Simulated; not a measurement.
**VS: do energies and stresses tell the same story?**

Theory: DFT PBE, scalar-relativistic, plane waves, PAW.

Plane waves to 420 eV, a k mesh through Γ of 12×12×8 on the computed 4-atom cell and Gaussian smearing (0.10 eV); no spin polarisation.

Relaxed cell: P6_3/mmc, a = 3.169 Å, b = 3.169 Å, c = 6.117 Å, α = 90.00°, β = 90.00°, γ = 120.00°, 4 atoms in the primitive cell. Whether it is the stable form of this composition wasn't checked.

Energies at zero smearing and pressures from the stress tensor, at volumes with shape and atoms relaxed:
```csv
V (Å³/atom),E − E(first) (meV/atom),P (GPa)
11.706,0.00,27.28
12.105,-56.82,18.69
12.504,-93.90,11.41
12.903,-114.26,5.24
13.302,-120.45,0.00
13.701,-114.64,-4.44
14.100,-98.63,-8.20
14.632,-64.08,-12.32
```

**Question.** Check P = −dE/dV between neighbouring volumes, and get the bulk modulus from the pressures alone.

**Answer.** With 1 eV/Å³ = 160.2 GPa:
```tsv
middle V (Å³/atom)	−ΔE/ΔV (GPa)	mean P (GPa)
11.905	22.813	22.983
12.304	14.888	15.048
12.703	8.174	8.322
13.102	2.486	2.619
13.501	-2.334	-2.218
13.900	-6.428	-6.318
14.366	-10.402	-10.259
```

The two differ by 0.17 GPa at most. The mean of two end pressures misses the average over a step by about ΔV² P″/12, up to 0.12 GPa here; with that taken off 0.06 GPa remains. The stress is the derivative of the free energy, not of the energy at zero smearing, and with free energies 0.00 GPa remains. Around V = 13.302 Å³/atom, the two neighbours give B = −V ΔP/ΔV = 13.302 × 9.67 / 0.798 = 161.2 GPa, against B0 = 160.6 GPa from the Birch–Murnaghan fit of the energies.

A ferromagnetic start lost its moments in a first run, so spin was left out; other magnetic orders weren't tried.

Wall-clock times with 4 atoms in the input, where recorded: PBE fixed-volume relaxation (7 runs), 59 to 72 s each; PBE single point, 2.1 min. They ran on one thread of Intel Xeon at 2.5 GHz (Skylake/Cascade Lake). Launch command: `dft run input.yaml --threads 1 --pin off --max-ram 2560MiB --backend cpu --events-out ev --progress --plain --runs-dir out`. Each time covers all that its run computed. The hosts were shared with other jobs. The program was a development build.
